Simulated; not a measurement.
## Ti$_{3}$O$_{2}$: do energies and stresses tell the same story?

Computed with DFT PBE+U, scalar-relativistic, plane waves, PAW.

Settings: cutoff 420 eV, Γ-centred mesh 12×12×12 on the computed 10-atom cell, Gaussian smearing of 0.10 eV; U_eff Ti 4.00 eV on the d shells (Löwdin-orthogonalised atomic orbitals); no spin polarisation.

Relaxed cell: R-3c, a = 5.208 Å, b = 5.208 Å, c = 14.970 Å, α = 90.00°, β = 90.00°, γ = 120.00°, 10 atoms in the primitive cell. Whether it is the stable form of this composition wasn't checked.

Energies at zero smearing and pressures from the stress tensor, at volumes with shape and atoms relaxed:
```tsv
V (Å³/atom)	E − E(first) (meV/atom)	P (GPa)
10.313	0.00	28.39
10.665	-51.94	19.24
11.017	-85.44	11.56
11.368	-103.54	5.18
11.720	-108.96	-0.01
12.071	-104.18	-4.17
12.423	-91.37	-7.40
12.892	-64.97	-10.46
```

Question: Check P = −dE/dV between neighbouring volumes, and get the bulk modulus from the pressures alone.

Answer: With 1 eV/Å³ = 160.2 GPa:
```csv
middle V (Å³/atom),−ΔE/ΔV (GPa),mean P (GPa)
10.489,23.670,23.816
10.841,15.266,15.398
11.192,8.248,8.369
11.544,2.470,2.584
11.895,-2.180,-2.089
12.247,-5.836,-5.781
12.657,-9.022,-8.928
```

The two differ by 0.15 GPa at most. The mean of two end pressures misses the average over a step by about ΔV² P″/12, up to 0.13 GPa here; with that taken off 0.02 GPa remains. Around V = 11.720 Å³/atom, the two neighbours give B = −V ΔP/ΔV = 11.720 × 9.35 / 0.703 = 155.8 GPa, against B0 = 151.8 GPa from the Birch–Murnaghan fit of the energies.

Spin polarisation was left out, and a magnetic state may lie lower.

A ferromagnetic start lost its moments in a first run, so spin was left out; other magnetic orders weren't tried.

Wall time of the runs with 10 atoms in the input, where recorded: PBE+U single point, 1.7 min; PBE+U cell relaxation, 1.8 min; PBE+U fixed-volume relaxation (7 runs), 71 s to 2.1 min each. They ran on 2 threads of AMD EPYC 9R45 (Zen 5). Launch command: `dft run input.yaml --threads 2 --pin off --max-ram 5120MiB --backend cpu --events-out ev --progress --plain --runs-dir out`. The times give a sense of scale, and aren't a controlled comparison. The hosts were shared with other jobs. The program was a development build.
